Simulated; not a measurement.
Here is a calculation.

File input.yaml:

```yaml
crystal:
  lattice:
    - [0.0, 2.648456, 2.648456]
    - [2.648456, 0.0, 2.648456]
    - [2.648456, 2.648456, 0.0]
  atoms:
    - { symbol: As, position: [0.0, 0.0, 0.0] }
    - { symbol: Al, position: [0.5, 0.5, 0.5] }
hamiltonian:
  xc: pbe
  pseudopotentials: { kind: paw }
kpoints:
  mp_grid: { grid: [9, 9, 9] }
scf:
  occupations: { method: fermi_dirac, width: 0.05 }
output:
  forces: true
  stress: true
  eigenvalues: true
  write_density: true
  write_potential: true
  elf: true
  volumetric_format: npy
```

Potentials or basis: built-in PAW.

The run is started by

```console
$ dft run input.yaml --threads 2 --pin off --max-ram 5120MiB --backend cpu --events-out ev --progress --plain --runs-dir out
```

Q: Predict the pressure.

A: 0.1 GPa.

Q: What does it give for the band gap on the k mesh?

A: None (metal or under the smearing width).

Timing: the PBE single point behind this (2 atoms in its input) took 1 s of wall time on 2 threads of Arm Neoverse V1, with a peak memory of 0.29 GiB. The host was shared, and the program was a development build.
